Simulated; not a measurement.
# NaTiO2 (R-3m): a series of runs

One crystal, NaTiO2, is run at these levels: PBEsol, PBEsol+D3(BJ); tasks: relaxation of cell and atoms.

Everything below comes from runs of the program. Logs are shortened: lines on timing, memory, paths and dates and some standing lists are left out, and cuts for length are marked.

**1. Starting point**

Symmetry: R-3m, No. 166, trigonal system. Conventional cell: a = 3.013 Å, b = 3.013 Å, c = 16.197 Å, α = 90.00°, β = 90.00°, γ = 120.00°. Around Ti (site symmetry -3m) lie 6 O at 2.07 Å. Na (site symmetry -3m) is surrounded by 6 O at 2.35 Å. O (site symmetry 3m) is surrounded by 3 Ti at 2.07 Å and 3 Na at 2.35 Å.

The cell comes from a database or a generator and needn't be the stable form of this composition.

**2. Relaxation of cell and atoms, PBEsol**

The input, input.yaml:

```yaml
crystal:
  lattice:
    - [1.50659145, 0.8698309792, 5.3990454898]
    - [-1.50659145, 0.8698309792, 5.3990454898]
    - [0.0, -1.7396619584, 5.3990454898]
  atoms:
    - { symbol: Ti, position: [0.5, 0.5, 0.5] }
    - { symbol: Na, position: [0.0, 0.0, 0.0] }
    - { symbol: O, position: [0.23619639, 0.23619639, 0.23619639] }
    - { symbol: O, position: [0.76380361, 0.76380361, 0.76380361] }
hamiltonian:
  xc: pbesol
  pseudopotentials: { kind: paw }
kpoints:
  mp_grid: { grid: [10, 10, 10] }
scf:
  occupations: { method: fermi_dirac, width: 0.05 }
output:
  forces: true
  stress: true
  eigenvalues: true
relax:
  f_tol: 0.01
  max_steps: 40
  cell: { stress_tol: 0.05 }
```

Potentials or basis: built-in PAW.

Command:

```
dft run input.yaml --threads 2 --pin off --max-ram 5632MiB --backend cpu --events-out ev --progress --plain --runs-dir out
```

Log:

```text
Warning: RAYON_NUM_THREADS=2 ignored (pool sized by the plan → 2); use --threads N
basis.fft_grid_basis auto: the FFT boxes are laid along the combinations [[1, 0, -1], [0, 1, -1], [0, 0, 1]] of the cell's own vectors, 3.013, 3.013 and 5.672 Å long. The dense box has 24×24×40 points. Along the cell's own vectors, as sized, it would have 40×40×40, 2.78 times as many. Of the 12 symmetry operations that the crystal satisfies within crystal.symmetry.tolerance (time reversal apart; of a slab, those that keep its plane) the dense box along the cell's own vectors carries 12, and the one as laid loses 8 of those. basis.fft_grid_basis: typed keeps the cell's own vectors: state it where this run's energies or levels are differenced outside the engine with another run's, or held beside a run that keeps those vectors.
Engine: dft, aarch64-unknown-linux-gnu
Pseudopotentials: kind: paw
Pseudopotential: Ti, paw, valence charge 12, recommended cutoff 420 eV (normal), Ti.paw
Pseudopotential: Na, paw, valence charge 9, recommended cutoff 420 eV (normal), Na.paw
Pseudopotential: O, paw, valence charge 6, recommended cutoff 420 eV (normal), O.paw
Functional definition: PBEsol
  exchange = pbesol_x
  correlation = pbesol_c
Crystal: 4 atoms, lattice volume = 42.452 Å³
Basis set: ecut = 420 eV, 799 PW (Γ), FFT grids on a1−a3, a2−a3, a3, exchange–correlation on 48×48×80 points (8 copies of the dense FFT grid, shifted against one another)
Bands: 21, of which v1, the nominal top of the filled ones, is band 17 counted from 1 (16 counted from 0)
Symmetry: 12 space group operations
Space group: R-3m (ITA 166), of the structure as read, at distance tolerance 3.5e-5 Å
k-points: 116 of 1000
Non-local potential: Ti, projectors of the file, l = 0: 3, l = 1: 2, l = 2: 3, l = 3: 1
Non-local potential: Na, projectors of the file, l = 0: 3, l = 1: 2, l = 2: 1
Non-local potential: O, projectors of the file, l = 0: 2, l = 1: 2, l = 2: 1
PAW form: soft (Blöchl's): semilocal exchange-correlation on the pseudo side does not see the compensation charge
PAW frozen core: Ti, regenerated for the run's functional, and the local potential with it (the file was generated under x = pbe(κ = 0.804, μ = 0.2195149727645171), c = pbe(β = 0.06672455060314922))
PAW frozen core: Na, regenerated for the run's functional, and the local potential with it (the file was generated under x = pbe(κ = 0.804, μ = 0.2195149727645171), c = pbe(β = 0.06672455060314922))
PAW frozen core: O, regenerated for the run's functional, and the local potential with it (the file was generated under x = pbe(κ = 0.804, μ = 0.2195149727645171), c = pbe(β = 0.06672455060314922))
PAW one-centre angular grid: Ti, 590 points (default); XC on 64 Gauss nodes
PAW one-centre angular grid: Na, 110 points (default); XC on 64 Gauss nodes
PAW one-centre angular grid: O, 110 points (default); XC on 64 Gauss nodes
Initial density: superposition of atomic densities (neutral atoms: chi_scale 0, normalization atom), corrected by the library's trained network
Initial wavefunctions: pseudopotential atomic-orbital guess
Functional: x = pbesol(κ = 0.804, μ = 0.12345679012345678), c = pbesol(β = 0.046)
SCF iter   1: F=—  HF=-5076.456830 eV  |F-HF|=—  |Δ(HF+E_count)|=         —  Δρ=1.68e-2  dr2=9.69e-2  ethr=1.77e-3  ⟨swp⟩=5.4  Hψ=9759  notcnv=0
preconditioner: auto → LDOS  [metal: Δε(μ)=0.009 eV  Ē_g=14.508 eV  σ=0.050 eV  W_gap=0.04  n_scr=16 (ndim 8)  ℏωp=27.3 eV  f_vac=0.034  D(μ)=2.32/eV (n_scr^D=28)  β→1.0]
SCF iter   2: F=—  HF=-5076.443938 eV  |F-HF|=—  |Δ(HF+E_count)|=   1.29e-2  Δρ=1.29e-2  dr2=4.33e-2  ethr=2.94e-4  ⟨swp⟩=2.0  Hψ=4872  notcnv=0
SCF iter   3: F=—  HF=-5076.431338 eV  |F-HF|=—  |Δ(HF+E_count)|=   1.26e-2  Δρ=8.42e-4  dr2=3.04e-4  ethr=1.31e-4  ⟨swp⟩=2.0  Hψ=3944  notcnv=0
SCF iter   4: F=—  HF=-5076.431310 eV  |F-HF|=—  |Δ(HF+E_count)|=   2.80e-5  Δρ=1.70e-4  dr2=7.32e-6  ethr=9.22e-7  ⟨swp⟩=2.0  Hψ=3274  notcnv=0
SCF iter   5: F=—  HF=-5076.431299 eV  |F-HF|=—  |Δ(HF+E_count)|=   1.14e-5  Δρ=2.88e-5  dr2=1.57e-7  ethr=2.22e-8  ⟨swp⟩=2.0  Hψ=3974  notcnv=0
SCF iter   6: F=-5076.431299 eV  HF=-5076.431299 eV  |F-HF|=3.66e-9  |Δ(HF+E_count)|=   2.80e-7  Δρ=6.67e-6  dr2=9.10e-9  ethr=3.03e-10  ⟨swp⟩=4.2  Hψ=7650  notcnv=0
SCF 1 converged in 6 iterations: F = -5076.431299 eV  dr2 = 9.10e-9
relax step   1: F+E_penalty+E_count = -5076.43129940 eV  Δ(F+E_penalty+E_count) = +0.000e0 eV  max|allowed force component| = 3.134e-2 eV/Å  Δτ_max = 0.0000 Å  P = -3.879 GPa  Ω = 42.452 Å³  (6 SCF iters, dr2 threshold 1.00e-7 eV, accepted)
Crystal: 4 atoms, lattice volume = 41.687 Å³
Basis set: ecut = 420 eV, 793 PW (Γ), FFT grids on a1−a3, a2−a3, a3, exchange–correlation on 48×48×80 points (8 copies of the dense FFT grid, shifted against one another)
Initial density: handed on by an earlier stage of this run
Initial wavefunctions: those handed on with the density
iter 1 solved again at ethr=2.03e-5 eV; its pass at ethr=3.10e-3 eV (dr2=6.70e-3 eV) is discarded
SCF iter   1: F=—  HF=-5076.465972 eV  |F-HF|=—  |Δ(HF+E_count)|=         —  Δρ=4.12e-3  dr2=6.86e-3  ethr=2.03e-5  ⟨swp⟩=1.0  Hψ=12682  notcnv=0
[... 38 lines left out ...]
Crystal: 4 atoms, lattice volume = 41.372 Å³
iter 1 solved again at ethr=1.87e-8 eV; its pass at ethr=3.10e-3 eV (dr2=6.19e-6 eV) is discarded
SCF iter   1: F=—  HF=-5076.467224 eV  |F-HF|=—  |Δ(HF+E_count)|=         —  Δρ=1.41e-4  dr2=5.54e-6  ethr=1.87e-8  ⟨swp⟩=2.0  Hψ=11898  notcnv=0
preconditioner: auto → LDOS  [metal: Δε(μ)=0.010 eV  Ē_g=14.752 eV  σ=0.050 eV  W_gap=0.05  n_scr=16 (ndim 8)  ℏωp=27.7 eV  f_vac=0.027  D(μ)=1.96/eV (n_scr^D=22)  β→1.0]
SCF iter   2: F=—  HF=-5076.467214 eV  |F-HF|=—  |Δ(HF+E_count)|=   9.66e-6  Δρ=7.92e-5  dr2=1.76e-6  ethr=1.68e-8  ⟨swp⟩=2.0  Hψ=4163  notcnv=0
SCF iter   3: F=-5076.467213 eV  HF=-5076.467213 eV  |F-HF|=3.26e-8  |Δ(HF+E_count)|=   7.12e-7  Δρ=1.17e-5  dr2=6.03e-8  ethr=4.17e-10  ⟨swp⟩=3.0  Hψ=10364  notcnv=0
SCF 6 converged in 3 iterations: F = -5076.467213 eV  dr2 = 6.03e-8
relax step   6: F+E_penalty+E_count = -5076.46721326 eV  Δ(F+E_penalty+E_count) = -2.535e-4 eV  max|allowed force component| = 5.586e-3 eV/Å  Δτ_max = 0.0012 Å  P = -0.020 GPa  Ω = 41.372 Å³  energy of the carried Pulay correction = +2.045e-4 eV  (3 SCF iters, dr2 threshold 1.38e-7 eV, accepted)
iter 1 solved again at ethr=1.93e-8 eV; its pass at ethr=3.10e-3 eV (dr2=6.37e-6 eV) is discarded
SCF iter   1: F=—  HF=-5076.466973 eV  |F-HF|=—  |Δ(HF+E_count)|=         —  Δρ=1.69e-5  dr2=7.00e-8  ethr=1.93e-8  ⟨swp⟩=3.3  Hψ=16989  notcnv=0
SCF iter   2: F=—  HF=-5076.466967 eV  |F-HF|=—  |Δ(HF+E_count)|=   6.19e-6  Δρ=4.86e-6  dr2=8.30e-9  ethr=2.12e-10  ⟨swp⟩=2.0  Hψ=4241  notcnv=0
SCF iter   3: F=—  HF=-5076.466967 eV  |F-HF|=—  |Δ(HF+E_count)|=   1.05e-9  Δρ=2.53e-6  dr2=1.91e-9  ethr=2.51e-11  ⟨swp⟩=2.0  Hψ=4375  notcnv=0
SCF iter   4: F=—  HF=-5076.466967 eV  |F-HF|=—  |Δ(HF+E_count)|=  7.61e-10  Δρ=5.62e-7  dr2=1.19e-10  ethr=5.79e-12  ⟨swp⟩=2.0  Hψ=4240  notcnv=0
SCF iter   5: F=-5076.466967 eV  HF=-5076.466967 eV  |F-HF|=3.64e-12  |Δ(HF+E_count)|=  5.46e-12  Δρ=1.53e-7  dr2=4.48e-12  ethr=1.00e-12  ⟨swp⟩=4.0  Hψ=7658  notcnv=0
SCF 7 converged in 5 iterations: F = -5076.466967 eV  dr2 = 4.48e-12
relax step   7: F+E_penalty+E_count = -5076.46696672 eV  Δ(F+E_penalty+E_count) = +2.465e-4 eV  max|allowed force component| = 5.569e-3 eV/Å  Δτ_max = 0.0000 Å  P = -0.025 GPa  Ω = 41.372 Å³  stress off target by 3.04e-2 GPa  SCF on the basis re-selected at this cell (its energy is not comparable with the rows above)  (5 SCF iters)
basis re-selected at this cell: Δ(F+E_penalty+E_count) = +2.465e-4 eV, ΔP = -0.005 GPa vs the last step (what re-selecting the basis moved, of the pressure what is left beyond the Pulay correction that the steps carried, after the strain that the cell walked since its last selection, with what the two solves' SCF thresholds leave and, on support functions, any second-order correction that the steps lacked; it is no measure of the basis error at this ecutwfc). This SCF's stress stands 3.04e-2 GPa from its target on what of the cell is left free (relax.cell.stress_tol is 5.00e-2 GPa) and its largest allowed force component is 5.57e-3 eV/Å (relax.f_tol is 1.00e-2 eV/Å): within both
SCF converged after 5 iterations
Free energy (F): -5076.466967 eV
Harris-Foulkes:  -5076.466967 eV  (|F-HF|=3.64e-12)
Internal energy: -5076.450851 eV  (E = F + TS)
E sigma→0 (E₀):  -5076.458909 eV
Entropy (-TS):   -0.016115 eV (-4.029 meV/atom)
Fermi energy:    12.050698 eV
--- Per-component energies (eV) ---
  E_band       = -323.711552
  E_kinetic    = 746.847213
  E_local      = -2480.191792  (includes V_loc(G=0)·N_el)
  E_nonlocal   = 220.216289
  E_hartree    = 915.138701
  E_xc         = -283.649430
  E_vxc        = -362.029486  (∫ρ·V_xc dr)
  E_paw        = -1579.554507  (= ΣΔE_a)
  E_vpaw       = -278.836159  (= ΣTr[D̂ρ^β])
  E_aug_tail   = 0.005073  (compensation charges beyond the density's cutoff)
  E_ewald      = -2615.527051
  E_core_change = 0.264654  (= ΣΔE_core)
  E_smearing   = -0.016115  (= −TS)
  E_closure    = -0.000000  (closes the sum)
  Σ components = -5076.466967   (vs F -5076.466967, Δ=0.00e0)
--- Forces (eV/Å), atoms counted from 1 ---
  atom   1  Ti     0.00000000     0.00000000     0.00000000
  atom   2  Na    -0.00000000     0.00000000    -0.00000000
  atom   3  O      0.00000000    -0.00000000    -0.00556864
  atom   4  O     -0.00000000     0.00000000     0.00556864
  max |Σ_I F_I| component: 4.63e-18 eV/Å
--- Stress (GPa, compression-positive) ---
       -0.030386       0.000000      -0.000000
        0.000000      -0.030386      -0.000000
       -0.000000      -0.000000      -0.013633
  P = ⅓ Tr σ = -0.0248 GPa (-0.248 kbar)
--- Band table (eV; the first three rows and the last of 116) ---
  k-point 0: bands = ["-45.9762", "-40.2618", "-22.3842", "-22.1372", "-22.1372", "-12.4292", "-12.2612", "-12.2612", "-8.5230", "-7.1790", "4.1460", "6.2010", "6.2010", "7.6921", "8.3485", "8.3485", "12.2933", "12.2933", "12.6928", "14.1697", "15.1380"]
  k-point 1: bands = ["-45.9684", "-40.2590", "-22.3691", "-22.1980", "-22.1490", "-12.4183", "-12.2940", "-12.2670", "-8.3996", "-7.2154", "4.3251", "5.9489", "6.2542", "7.8184", "7.8502", "8.1920", "12.2507", "12.4735", "12.7639", "14.5061", "15.0420"]
  k-point 2: bands = ["-45.9481", "-40.2515", "-22.3583", "-22.3250", "-22.1797", "-12.3914", "-12.3745", "-12.2821", "-8.0873", "-7.2976", "4.7714", "5.5858", "6.3662", "6.6959", "7.8705", "7.9286", "12.0442", "12.8759", "13.0297", "14.4962", "15.2245"]
  k-point 115: bands = ["-45.9762", "-40.2619", "-22.3831", "-22.1372", "-22.1372", "-12.4593", "-12.2613", "-12.2613", "-8.2663", "-7.4406", "4.9046", "6.2350", "6.2350", "6.4463", "8.2847", "8.2847", "12.3045", "12.3045", "12.9006", "15.1828", "15.1828"]
--- Relaxed structure (5 steps of the walk, 5 accepted, 2 SCFs on fresh bases) ---
  F+E_penalty+E_count = -5076.46696672 eV   max|allowed force component| = 5.569e-3 eV/Å   (the final SCF, on the basis selected at the relaxed cell)
  cell:  # Å, volume = 41.3723 Å³
    - [1.4763406746961778, 0.8523656859514319, 5.4795606567499275]
    - [-1.4763406746961778, 0.8523656859514319, 5.4795606567499275]
    - [-7.35041291999192e-34, -1.7047313719028638, 5.4795606567499275]
  atoms:
    - { symbol: Ti, position: [0.49999999999999994, 0.49999999999999994, 0.49999999999999994] }
    - { symbol: Na, position: [-5.594569236892347e-35, -5.461452554250987e-35, -3.509912047418436e-35] }
    - { symbol: O, position: [0.23654899894920367, 0.23654899894920367, 0.23654899894920367] }
    - { symbol: O, position: [0.7634510010507961, 0.7634510010507961, 0.7634510010507961] }
```

Wall time 23 s (2 threads of Arm Neoverse V1, shared host); peak memory 0.4 GiB.

Results:

```
Free energy                            : -5076.4670 eV
Relaxed volume                         : 10.34 Å³/atom
Relaxed cell                           : a = 5.739 Å, b = 5.739 Å, c = 5.739 Å, α = 29.82°, β = 29.82°, γ = 29.82°
Space group after relaxing (to 0.05 Å) : R-3m (No. 166)
Energy gained by relaxing              : 8.9 meV/atom
Ionic steps                            : 7
Pressure after relaxing                : 0.0 GPa
Largest force after relaxing           : 0.006 eV/Å
Band gap on the k mesh                 : none (metal or under the smearing width)
```

Forces in eV/Å, atoms in the order of the input:
```
Ti   0.000  0.000  0.000
Na   0.000  0.000  0.000
O    0.000  0.000 -0.006
O    0.000  0.000  0.006
```

Step by step:
| step | energy change (eV) | largest force (eV/Å) | volume (Å³) |
| --- | --- | --- | --- |
| 1 | 0.0000 | 0.0313 | 42.45 |
| 2 | -0.0328 | 0.1730 | 41.69 |
| 3 | -0.0380 | 0.0114 | 41.50 |
| 4 | -0.0383 | 0.0090 | 41.43 |
| 5 | -0.0357 | 0.0084 | 41.43 |
| 6 | -0.0359 | 0.0056 | 41.37 |
| 7 | -0.0357 | 0.0056 | 41.37 |

Final structure:
```cif
data_structure
_symmetry_space_group_name_H-M 'P 1'
_symmetry_Int_Tables_number 1
_cell_length_a 5.7386
_cell_length_b 5.7386
_cell_length_c 5.7386
_cell_angle_alpha 29.816
_cell_angle_beta 29.816
_cell_angle_gamma 29.816
_cell_volume 41.37
loop_
_atom_site_label
_atom_site_type_symbol
_atom_site_fract_x
_atom_site_fract_y
_atom_site_fract_z
_atom_site_occupancy
Ti1 Ti 0.50000 0.50000 0.50000 1
Na1 Na 0.00000 0.00000 0.00000 1
O1 O 0.23655 0.23655 0.23655 1
O2 O 0.76345 0.76345 0.76345 1
```

Levels at points of the mesh, in eV from the Fermi level:
```
              k point  band 13  band 14  band 15  band 16  band 17  band 18  band 19  band 20  band 21
   (0.00, 0.00, 0.00)    -5.85    -4.36    -3.70    -3.70     0.24     0.24     0.64     2.12     3.09
  (0.00, 0.00, -0.50)    -6.06    -5.71    -5.05    -4.49    -0.61     1.66     1.77     3.35     3.50
 (0.00, -0.50, -0.50)    -5.80    -5.71    -4.83    -4.49    -0.86     1.66     1.78     3.51     3.59
(-0.50, -0.50, -0.50)    -5.82    -5.60    -3.77    -3.77     0.25     0.25     0.85     3.13     3.13
```

Caveat: the plane-wave basis is chosen anew once the cell has moved, so the energies of steps on either side of that aren't comparable; the pressure holds a Pulay correction of +0.6 GPa for the finite cutoff; an odd number of electrons without spin polarisation forces a metal; a magnetic or distorted state may lie lower; semilocal functionals often make such compounds metallic where correlation or magnetic order opens a gap, which also shifts bond lengths; the PAW data sets come from PBE, with cores solved anew for the run's functional, which leaves a small shift of forces and pressure.

[end of part 1 of 2]
